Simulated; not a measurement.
Structure: a 7-atom cell of SrLaGaO4 (I4mm) from a materials database, at its r2SCAN minimum. The symmetry is I4mm (No. 107, tetragonal); a = 3.849 Å, c = 12.573 Å in the conventional setting, 13.30 Å³ an atom. Around Sr lie 9 O at 2.43–2.74 Å; around La lie 9 O at 2.39–2.74 Å; around Ga lie 6 O at 1.93–2.16 Å; around O lie 2 Ga at 1.93 Å and 2 La at 2.58 Å and 2 Sr at 2.67 Å; around O lie 1 Ga at 2.16 Å and 1 Sr at 2.43 Å and 4 La at 2.74 Å; around O lie 1 Ga at 2.03 Å and 1 La at 2.39 Å and 4 Sr at 2.74 Å.

```
CELL_PARAMETERS angstrom
-1.92444 1.92444 6.28634
1.92444 -1.92444 6.28634
1.92444 1.92444 -6.28634
ATOMIC_POSITIONS crystal
Sr 0.64190 0.64190 0.00000
La 0.35831 0.35831 0.00000
Ga 0.00660 0.00660 0.00000
O 0.99499 0.49499 0.50000
O 0.49499 0.99499 0.50000
O 0.83512 0.83512 0.00000
O 0.16808 0.16808 0.00000
```

4 runs of a plane-wave code on this cell differ in the functional (and in the settings that go with it). Levels are in eV from each run's valence top; v1 is the last filled band, c1 the first empty one.

Run A, mean stress -0.9 GPa (compression positive):
```tsv
point	v2	v1	c1	c2
Γ	-0.25	-0.14	5.41	5.87
X	-0.16	-0.04	6.47	7.26
P	-0.17	-0.04	6.83	6.83
N	-0.33	-0.31	7.23	7.29
M	-0.24	-0.24	4.78	6.13
S	-0.43	-0.13	6.98	7.46
```

Run B, mean stress -0.9 GPa (compression positive):
```tsv
point	v2	v1	c1	c2
Γ	-0.24	-0.14	6.16	6.60
X	-0.15	-0.04	7.22	8.03
P	-0.17	-0.04	7.60	7.60
N	-0.34	-0.31	8.01	8.07
M	-0.24	-0.24	5.52	6.88
S	-0.43	-0.13	7.75	8.25
```

Run C, mean stress +3.8 GPa (compression positive):
```tsv
point	v2	v1	c1	c2
Γ	-0.25	-0.15	3.76	4.20
X	-0.12	-0.06	4.59	4.65
P	-0.12	-0.06	4.63	4.63
N	-0.31	-0.27	4.55	4.72
M	-0.23	-0.23	3.30	4.50
S	-0.39	-0.11	4.53	4.71
```

Run D, mean stress 0.0 GPa (compression positive):
```tsv
point	v2	v1	c1	c2
Γ	-0.26	-0.15	4.22	4.91
X	-0.14	-0.06	5.18	5.29
P	-0.14	-0.06	5.26	5.26
N	-0.31	-0.28	5.19	5.33
M	-0.24	-0.24	3.75	5.13
S	-0.40	-0.12	5.15	5.32
```

Question: Match the runs to PBE, r2SCAN, HSE06, PBE0.

Answer: A is HSE06, B is PBE0, C is PBE, D is r2SCAN. In order of the gap: PBE 3.30, r2SCAN 3.75, HSE06 4.78, PBE0 5.52 eV. The stress vanishes for r2SCAN, which relaxed the cell.

(Simulation; spin polarisation is off.)

The runs are scalar-relativistic, without spin-orbit coupling.

The program warns that its thresholds are loose for a hybrid's stress.

Wall-clock times with 7 atoms in the input: PBE band structure, 22 s on 2 threads; r2SCAN single point, 37 s on 2 threads; PBE relaxation, 87 s on 2 threads; PBE0 single point, 2.3 min on one NVIDIA H100 GPU, with 2 threads; r2SCAN relaxation, 2.5 min on 2 threads; HSE06 single point, 3.9 min on one NVIDIA H100 GPU, with 2 threads. They ran on 2 threads of AMD EPYC 7R13 (Zen 3), plus one NVIDIA H100 GPU for 2 of the runs. This isn't a like-for-like benchmark. The hosts were shared, and the program was a development build.
